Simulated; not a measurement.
What does the program print for the nuclei with this input?

The cell is a Materials Project structure (computed, not necessarily an observed phase), atoms as given.

```yaml
crystal:
  lattice:
    - [-2.558421, 2.558421, 5.847066]
    - [2.558421, -2.558421, 5.847066]
    - [2.558421, 2.558421, -5.847066]
  atoms:
    - { symbol: Na, position: [0.25, 0.75, 0.5] }
    - { symbol: Li, position: [0.0, 0.0, 0.0] }
    - { symbol: Li, position: [0.010181, 0.510181, 0.5] }
    - { symbol: Li, position: [0.489819, 0.989819, 0.5] }
    - { symbol: H, position: [0.521011, 0.775852, 0.08072] }
    - { symbol: H, position: [0.224148, 0.304868, 0.745159] }
    - { symbol: H, position: [0.559709, 0.478989, 0.254841] }
    - { symbol: H, position: [0.695132, 0.440291, 0.91928] }
    - { symbol: H, position: [0.410476, 0.059993, 0.134572] }
    - { symbol: H, position: [0.940007, 0.074579, 0.350483] }
    - { symbol: H, position: [0.724096, 0.589524, 0.649517] }
    - { symbol: H, position: [0.925421, 0.275904, 0.865428] }
    - { symbol: "N", position: [0.337659, 0.864262, 0.001864] }
    - { symbol: "N", position: [0.135738, 0.137602, 0.473397] }
    - { symbol: "N", position: [0.664205, 0.662341, 0.526603] }
    - { symbol: "N", position: [0.862398, 0.335795, 0.998136] }
kpoints:
  mp_grid: { grid: [8, 8, 8] }
scf:
  occupations: { method: fermi_dirac, width: 0.02 }
hamiltonian:
  xc: pbe
  pseudopotentials: { kind: paw }
output:
  forces: true
  stress: true
  populations: true
  efg:
    quadrupole_moments_barn: { Na: 0.104, Li: -0.0401, H: 0.00285783, "N": 0.02044 }
    contact_densities: true
  write_density: true
  write_potential: true
  elf: true
  volumetric_format: npy
```

```sh
dft run input.yaml --threads 1 --pin off --max-ram 2560MiB --backend cpu --events-out ev --progress --plain --runs-dir out
```

Of the output, the block on the nuclei alone is shown; the set-up, the SCF iterations, energies, forces and stress are cut. One atom of each set with nearly equal values is shown.

```
--- PAW observables at the nuclei: V_zz in 10²¹ V/m², potentials from the cell's mean, atoms counted from 1 ---
  atom   1  Na V_zz =    -1.470497   η = 0.0000   by run symmetry: allowed   C_q = -3.6979 MHz
            electrostatic potential = -973.442680 V   contact ρ = 5905.213120 e/Å³
  atom   2  Li V_zz =    +0.183336   η = 0.0000   by run symmetry: allowed   C_q = -0.1778 MHz
            electrostatic potential = -164.410586 V   contact ρ = 94.597883 e/Å³
  atom   3  Li V_zz =    -0.108858   η = 0.9944   by run symmetry: allowed   C_q = +0.1056 MHz
            electrostatic potential = -164.195784 V   contact ρ = 94.554089 e/Å³
  atom   5  H  V_zz =    +3.691840   η = 0.0997   by run symmetry: allowed   C_q = +0.2551 MHz
            electrostatic potential = -34.803028 V   contact ρ = 3.202632 e/Å³
  atom   9  H  V_zz =    +3.664190   η = 0.1054   by run symmetry: allowed   C_q = +0.2532 MHz
            electrostatic potential = -34.825871 V   contact ρ = 3.198907 e/Å³
  atom  13  N  V_zz =    -7.177562   η = 0.8377   by run symmetry: allowed   C_q = -3.5474 MHz
            electrostatic potential = -507.942948 V   contact ρ = 1412.963283 e/Å³
```

The run took 22 s of wall time (22 s of CPU time) and 0.68 GiB at its peak, on 1 thread of AMD EPYC 9R45 96-Core Processor (Zen 5) (x86_64; 48 cores open to the job, memory cap 2.5 GiB, no GPU), a shared host with a load of 0.7 a core.

With these PAW files V_zz is typically within 2 to 3 % of all-electron values, but misses above 10 % occur on Li.
